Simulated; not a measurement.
# PtAu (P-6m2): equation of state

Aim: energy against volume of PtAu in PBE, for its equilibrium volume and stiffness.

All numbers are computed with an electronic-structure code; they aren't measurements. Logs are shortened: lines on timing, memory, paths and dates and some standing lists are left out, and cuts for length are marked.

## (1) The structure

Symmetry: P-6m2, No. 187, hexagonal system. Conventional cell: a = 2.799 Å, b = 2.799 Å, c = 4.837 Å, α = 90.00°, β = 90.00°, γ = 120.00°. Au (site symmetry -6m2) has 6 Au at 2.80 Å and 6 Pt at 2.91 Å as nearest neighbours. Around Pt (site symmetry -6m2) lie 6 Pt at 2.80 Å and 6 Au at 2.91 Å.

The cell comes from a database or a generator and needn't be the stable form of this composition.

## (2) Equation of state, PBE

Potentials or basis: all-electron LAPW, scalar-relativistic.

No new run: the results of the series are fitted here.

What came out:

```yaml
Equilibrium_volume: 16.78 Å³/atom
Bulk_modulus_at_fixed_shape_and_positions: 189 GPa
Pressure_derivative_of_the_bulk_modulus: 5.6
```

Energy against volume, from the lowest point:
```
volume (Å³/atom)  energy (meV/atom)
          15.427              76.96
          15.755              42.09
          16.084              18.51
          16.412               4.88
          16.740               0.00
          17.068               2.81
          17.396              12.37
```

Caveat: the cell was scaled at fixed shape and fractional positions, which overstates the stiffness of a crystal with free parameters, most of all of layers and chains. Spin-orbit coupling is left out, which matters for the levels of Au, Pt.

The PBE equation of state behind this (2 atoms in its input) took 3.7 min (wall time) on one thread of Intel Xeon 6975P-C (Granite Rapids). The host was shared, and the program was a development build.
